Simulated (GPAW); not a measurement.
# ZrO2 (P1) in GPAW: single point with PBE

Aim: the single point of ZrO2 with PBE.

Program: GPAW 26.7.0. These are calculated values, not measurements. Logs are shortened: lines on timing, memory, paths and dates and some standing lists are left out, and cuts for length are marked. The log counts tension as positive stress, the text compression.

## 1. The cell of the first run

The typed cell holds 6 atoms: a = 3.653 Å, b = 3.666 Å, c = 6.027 Å, α = 75.47°, β = 75.64°, γ = 58.69°.

## 2. Single point, PBE

File run.py:

```python
from ase.dft.bandgap import bandgap
from ase.io import read, write
from ase.units import GPa
from gpaw import GPAW, PW

atoms = read('POSCAR')

calc = GPAW(mode=PW(600),
            xc='PBE',
            kpts={'size': (5, 5, 3), 'gamma': True},
            occupations={'name': 'fermi-dirac', 'width': 0.05},
            nbands=43,
            maxiter=120,
            txt='gpaw.txt')
atoms.calc = calc
energy = atoms.get_potential_energy()
forces = atoms.get_forces()
stress = atoms.get_stress()
calc.write('gs.gpw')
write('result.traj', atoms)
print(f'Energy: {energy:.6f} eV')
print('Forces (eV/A):')
print(forces.round(4))
print('Stress (GPa):', (stress / GPa).round(3))
print('Fermi level:', round(calc.get_fermi_level(), 4), 'eV')
print(f'Gap: {bandgap(calc)[0]:.4f} eV, direct: {bandgap(calc, direct=True)[0]:.4f} eV')
```

File POSCAR:

```
ZrO2
1.0
   -0.1005033800     -2.6276995800     -2.5360762700
   -2.6371141800     -0.0919050300     -2.5446746200
    2.5062298200      2.5226102800     -4.8665598500
Zr O
2 4
Direct
    0.5038001100      0.4876747300      0.5160189100
    0.0001394400      0.0202298700      0.9884092400
    0.1321851500      0.1154783200      0.6181070600
    0.6182510400      0.6163540800      0.1336222800
    0.3945635700      0.3392730800      0.8700399700
    0.8510606800      0.9209899200      0.3738025500
```

Potentials or basis: GPAW PAW data sets (gpaw-data 1.2.1), pw.

Run with:

```
> OMP_NUM_THREADS=1 python run.py
```

gpaw.txt:

```text
__  _  _
 | _ |_)|_||  |
 |__||  | ||/\| - 26.7.0

Input parameters:
  mode=PW(ecut=600.0),
  kpts=MonkhorstPack(size=(5, 5, 3), gamma=True),
  maxiter=120,
  nbands=43,
  occupations=Occupations(name='fermi-dirac', width=0.05),
  xc=XC(name='PBE')

Diagonalizing LCAO Hamiltonian
Converting LCAO to pw mode

                O
                    Zr
        O
            Zr  O

       O

Atoms  # Å, Bohr magnetons
|   | symbol |         x |         y |         z |    initial magnetic moments |
|---|--------|-----------|-----------|-----------|-----------------------------|
| 0 |     Zr | -0.043426 | -0.066940 | -5.029886 | ( 0.0000,  0.0000,  0.0000) |
| 1 |     Zr |  2.423818 |  2.491146 | -4.861985 | ( 0.0000,  0.0000,  0.0000) |
| 2 |      O |  1.231304 |  1.201287 | -3.637141 | ( 0.0000,  0.0000,  0.0000) |
| 3 |      O | -1.352644 | -1.344147 | -3.786633 | ( 0.0000,  0.0000,  0.0000) |
| 4 |      O |  1.246163 |  1.126796 | -6.098084 | ( 0.0000,  0.0000,  0.0000) |
| 5 |      O | -1.577455 | -1.378017 | -6.321107 | ( 0.0000,  0.0000,  0.0000) |

Unit cell  # Å
| periodic |         x |         y |         z |  lengths |    angles |
|----------|-----------|-----------|-----------|----------|-----------|
|      yes | -0.100503 | -2.627700 | -2.536076 | 3.653298 | 75.471510 |
|      yes | -2.637114 | -0.091905 | -2.544675 | 3.665813 | 75.639215 |
|      yes |  2.506230 |  2.522610 | -4.866560 | 6.027284 | 58.687652 |

Number of symmetries: 1
Symmetry operations  # r_c * U_cc + t_c -> r_c
|   | kind |            matrix            |
|---|------|------------------------------|
| 0 |  E   |  1, 0, 0,  0, 1, 0,  0, 0, 1 |

BZ-sampling:
  Number of BZ points: 75
  Number of IBZ points: 38

  Monkhorst-Pack size: [5, 5, 3]
  Monkhorst-Pack shift: [0, 0, 0]

K-points  # in reciprocal-cell coordinates
|     |                                coordinates |     weight |
|-----|--------------------------------------------|------------|
|   0 | (  0.00000000,   0.00000000,   0.00000000) | 0.01333333 |
|   1 | (  0.00000000,   0.00000000,   0.33333333) | 0.02666667 |
|   2 | (  0.00000000,   0.20000000,  -0.33333333) | 0.02666667 |
|   3 | (  0.00000000,   0.20000000,   0.00000000) | 0.02666667 |
|   4 | (  0.00000000,   0.20000000,   0.33333333) | 0.02666667 |
|   5 | (  0.00000000,   0.40000000,  -0.33333333) | 0.02666667 |
|   6 | (  0.00000000,   0.40000000,   0.00000000) | 0.02666667 |
|   7 | (  0.00000000,   0.40000000,   0.33333333) | 0.02666667 |
|   8 | (  0.20000000,  -0.40000000,  -0.33333333) | 0.02666667 |
|   9 | (  0.20000000,  -0.40000000,   0.00000000) | 0.02666667 |
| ... |                                            |            |
|  37 | (  0.40000000,   0.40000000,   0.33333333) | 0.02666667 |

Plane wave coefficients: 2218
Cutoff: 600.0 eV

Spin-components: 1 (collinear spins)
Bands:           43
Projectors:      32
Spin-degeneracy: 2
Datatype:        complex128

Parallelization:
  kpt:    1
  domain: 1
  band:   1

Density:
  Valence electrons: 48.0
  Components: 1
  Grid points: [21 21 35]
  Charge: 0.0  # |e|

Potential:
  Grid points: [21 21 35]

species:
  Zr:
    name:    Zirconium
    Z:       40.0
    valence: 12
    core:    28
    charge:  0.0  # [|e|]
    compensation charges:
      type: gauss
      rc: 0.40  # [Å]
      lmax: 2
    cutoffs:
      filter: 2.39  # [Å]
      core: 1.59  # [Å]
    projectors
    | kind |    occ | energy [eV] | rcut [Å] |
    |------|--------|-------------|----------|
    |   4s |  2.000 |     -54.478 |    1.323 |
    |   5s |  2.000 |      -4.438 |    1.323 |
    |   4p |  6.000 |     -32.467 |    1.334 |
    |   5p |  0.000 |      -1.470 |    1.334 |
    |   4d |  2.000 |      -3.600 |    1.244 |
    |    d |        |      23.611 |    1.244 |

    Using partial waves for Zr as LCAO basis

  O:
    name:    Oxygen
    Z:       8.0
    valence: 6
    core:    2
    charge:  0.0  # [|e|]
    compensation charges:
      type: gauss
      rc: 0.21  # [Å]
      lmax: 2
    cutoffs:
      filter: 1.17  # [Å]
      core: 0.83  # [Å]
    projectors
    | kind |    occ | energy [eV] | rcut [Å] |
    |------|--------|-------------|----------|
    |   2s |  2.000 |     -23.961 |    0.688 |
    |   2p |  4.000 |      -9.029 |    0.598 |
    |    s |        |       3.251 |    0.688 |
    |    p |        |      18.182 |    0.598 |
    |    d |        |       0.000 |    0.619 |

    Using partial waves for O as LCAO basis

Reference energy: -203950.551675  # eV

eigensolver:
  PPCG
  Converge bands: occupied
  niter=2

density mixing:
  MSR1-Mixer
  Pratt-step length: 0.05
  Maximum mixing coefficient: 0.75
  Old densities: 10
  SVD Regularization: 0.005
  Good broyden scale: 1.0
  Trust region scale: 1.0
  Backstep threshold: 4.0
  History deletion threshold: 6.0
  Fourier metric: weight=20.0, sigma=0.015

occupation numbers:
  Fermi-Dirac:
    width: 0.0500  # eV

poisson solver:
  ecut: 4800.0  # eV

xc functional:
  name: PBE with 2 nearest neighbor stencil

convergence criteria:
- Maximum [total energy] change in last 3 cyles: 0.0005 eV / valence electron
- Maximum integral of absolute [dens]ity change: 0.0001 electrons / valence electron
- Maximum integral of absolute [eigenst]ate change: 4e-08 eV^2 / valence electron
maximum number of iterations: 120

SCF iterations
|iter     | |      energy | eigst |  dens |
|---------|-|-------------|-------|-------|
|iter:   1| |  -63.222954 | +0.22 |       |
|iter:   2| |  -60.877399 | -1.36 | -0.80 |
|iter:   3| |  -54.997752 | -0.56 | -0.86 |
|iter:   4| |  -54.987859 | -2.18 | -1.46 |
|iter:   5| |  -55.020765 | -2.44 | -1.70 |
|iter:   6| |  -55.002418 | -3.04 | -2.21 |
|iter:   7| |  -55.002126c| -4.48 | -2.84 |
|iter:   8| |  -55.002180c| -5.06 | -3.24 |
|iter:   9| |  -55.002171c| -5.68 | -3.54 |
|iter:  10| |  -55.002176c| -6.82 | -3.86 |
|iter:  11| |  -55.002176c| -7.76c| -4.51c|

Converged in 11 steps
Energy contributions relative to reference atoms: (reference = -203950.551675)

Energy contributions:
  Kinetic:          52.295104
  Coulomb:         -58.437656
  Zero:              0.920262
  External:          0.000000
  Xc:              -49.779885
  Entropy:          -0.000000
  Spinorbit:         0.000000
  ----------------------------
  Free energy:     -55.002176
  Extrapolated:    -55.002176

dipole moment: (16.736631, 18.963822, 0.442635)  # |e|*Ang

Fermi level: 9.511
Eigenvalues  # (at kpt = [0.000, 0.000, 0.000])
| band index |      eig [eV] | occ [0-2] |
|------------|---------------|-----------|
|          0 |       -40.104 |     2.000 |
|        ... |               |           |
|         16 |         3.950 |     2.000 |
|         17 |         5.358 |     2.000 |
|         18 |         5.693 |     2.000 |
|         19 |         6.355 |     2.000 |
|         20 |         6.517 |     2.000 |
|         21 |         7.477 |     2.000 |
[... 8 lines left out ...]
|         30 |        16.042 |     0.000 |
|         31 |        16.512 |     0.000 |
|        ... |               |           |
|         42 |        29.258 |     0.000 |

Gap: 3.107 eV
Transition (v -> c):
  (s=0, k=24, n=23, [0.40, -0.40, 0.00]) -> (s=0, k=0, n=24, [0.00, 0.00, 0.00])
Direct/indirect transitions are different
Direct gap: 3.408 eV
Transition at: (s=0, k=24, n=23, [0.40, -0.40, 0.00])

Forces  # eV/Ang
|        x |        y |        z |
|----------|----------|----------|
| -1.66706 | -1.34837 |  1.97561 |  # Zr   0
|  1.61553 |  1.15057 | -1.71824 |  # Zr   1
| -0.30160 |  0.68874 | -1.31474 |  # O    2
| -1.03208 | -1.04923 |  0.63448 |  # O    3
| -0.41911 |  0.97100 | -0.44521 |  # O    4
|  1.80439 | -0.41416 |  0.86881 |  # O    5

Stress tensor  # eV/Ang^3
|        x |        y |         z |
|----------|----------|-----------|
| 0.023705 | 0.010819 |  0.021888 |
| 0.010819 | 0.032664 |  0.020803 |
| 0.021888 | 0.020803 | -0.064061 |

# Writing to gs.gpw (mode='')
```

It took 95 s on 1 thread of Arm Neoverse V1, shared host; peak memory 0.23 GiB.

What came out:

* Free energy: -55.0022 eV
* Pressure: 0.4 GPa
* Largest force: 2.916 eV/Å
* Band gap on the k mesh: 3.11 eV, indirect (least direct gap 3.41 eV)

Forces in eV/Å, atoms in the order of the input:
```
Zr  -1.667 -1.348  1.976
Zr   1.616  1.151 -1.718
O   -0.302  0.689 -1.315
O   -1.032 -1.049  0.634
O   -0.419  0.971 -0.445
O    1.804 -0.414  0.869
```

Stress tensor (GPa, compression positive):
```
-3.80 -1.73 -3.51
-1.73 -5.23 -3.33
-3.51 -3.33 10.26
```

Caveat: the k mesh is coarse; the cutoff is short for stress and forces, so pressures can be off by a GPa or more; an odd mesh through Γ misses points on the zone boundary, where band edges often lie.
